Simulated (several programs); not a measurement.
**ZnCdSe₂ (R3m) from semi-empirical methods to plane-wave DFT**

A 4-atom cell of ZnCdSe₂ (R3m) from a materials database, relaxed with r2SCAN in the unnamed code, was computed with several methods. Space group R3m (No. 160), trigonal; a = 4.159 Å, c = 20.590 Å in the conventional setting, 25.70 Å³ an atom. Zn is surrounded by 4 Se at 2.44–2.51 Å; Cd is surrounded by 4 Se at 2.61–2.64 Å; Se is surrounded by 3 Zn at 2.51 Å and 1 Cd at 2.64 Å; Se is surrounded by 1 Zn at 2.44 Å and 3 Cd at 2.61 Å. Calculated for a static, non-magnetic cell.

```cif
data_structure
_symmetry_space_group_name_H-M 'R3m:H'
_symmetry_Int_Tables_number 160
_cell_length_a 4.1589
_cell_length_b 4.1589
_cell_length_c 20.5895
_cell_angle_alpha 90.000
_cell_angle_beta 90.000
_cell_angle_gamma 120.000
_cell_volume 308.41
loop_
_atom_site_label
_atom_site_type_symbol
_atom_site_symmetry_multiplicity
_atom_site_Wyckoff_symbol
_atom_site_fract_x
_atom_site_fract_y
_atom_site_fract_z
_atom_site_occupancy
Zn1 Zn 3 a 0.33333 0.66667 0.16626 1
Cd1 Cd 3 a 0.00000 0.00000 0.00183 1
Se1 Se 3 a 0.00000 0.00000 0.13025 1
Se2 Se 3 a 0.33333 0.66667 0.28499 1
```

Gaps and times are for a single point on this cell; volume and bulk modulus come from each method's own relaxation or energy curve at fixed shape, which is too stiff where a cell has free coordinates or axes. Times are rough, from shared hosts (Arm Neoverse V1; Arm Neoverse V2). A dagger marks a closed or tiny gap in a crystal that DFT finds insulating: a failure of the method or a wrong SCF state. A double dagger marks a value from a curve with shape and coordinates held. A star marks a curve whose lowest point is an end point. PM6 (MOPAC), PM7 (MOPAC), GFN1-xTB (tblite), GFN2-xTB (tblite) treat a cluster of cells at its zone centre, which samples few k points: where these miss a band edge, the gap comes out too large for that reason alone. Gaps from k meshes are read at a limited set of points (mesh, symmetry points, PBE's band edges), so each method's own least gap may be somewhat smaller. Force fields have no electrons; where one was fitted to this phase, its volume and modulus reflect the fit. xTB and the PM methods were fitted mostly to molecules, and can miss a solid's gap by electronvolts. Minimal bases can be far off for gaps. Times of the plane-wave ladder aren't listed, since it ran on unlike processors and cards. G0W0 is at finite bands, cutoff and mesh. d marks a direct gap, i an indirect one (no mark: not told apart), a dash a value that wasn't computed or didn't pass its checks.

| method | kind | gap (eV) | own volume (Å³/atom) | bulk modulus (GPa) | atoms computed | processor time |
| --- | --- | --- | --- | --- | --- | --- |
| PBEsol | semilocal | – | 25.15 | – | 4 | – |
| CdTeZnSeHgS0.sw (LAMMPS) | force field | – | 25.08 | 61‡ | 4 | – |
| light PBE (260 eV and a coarse mesh) | light plane-wave | 0.72 d | – | – | 4 | 4.2 s |
| PM6 (MOPAC) | semi-empirical | 2.35 | – | – | cluster | – |
| GFN1-xTB (tblite) | tight binding | 0.00† | 27.56‡ | 40‡ | cluster | – |
| GFN2-xTB (tblite) | tight binding | 2.87 | 28.06*‡ | 28*‡ | cluster | – |
| PM7 (MOPAC) | semi-empirical | 2.43 | 26.92‡ | 88‡ | cluster | – |
| PBE/single zeta (GPAW) | small basis | 0.64 d | – | – | 4 | – |
| LDA | semilocal | 0.43 d | – | – | 4 | – |
| PBE | semilocal | 0.69 d | 26.57 | 50‡ | 4 | – |
| PBE/SZV (CP2K) | small basis | 1.07 d | 27.96‡ | 52‡ | 4 | – |
| PBE/DZVP (CP2K) | small basis | 0.70 d | – | – | 4 | – |
| r2SCAN | semilocal | 1.20 d | 25.70 | 58‡ | 4 | – |
| PBE+SOC | semilocal | 0.57 d | – | – | 4 | – |
| G0W0@PBE (120 eV screening cutoff) | many-body | 1.43 | – | – | 4 | – |

Against r2SCAN (1.20 eV) and with closed or daggered gaps left aside, the nearest gap at the points sampled is that of PBE/SZV (CP2K) (-0.13 eV) and the farthest that of GFN2-xTB (tblite) (+1.67 eV). r2SCAN is only a yardstick of convenience: semilocal gaps usually lie below measured ones, which GLLB-SC and hybrids aim to mend.

Volumes against r2SCAN's: PBEsol -2.1 %, CdTeZnSeHgS0.sw (LAMMPS) -2.4 %, PBE +3.4 %.

Runs without a result: GLLB-SC (GPAW) (single point).

Only the rows marked +SOC include spin-orbit coupling.
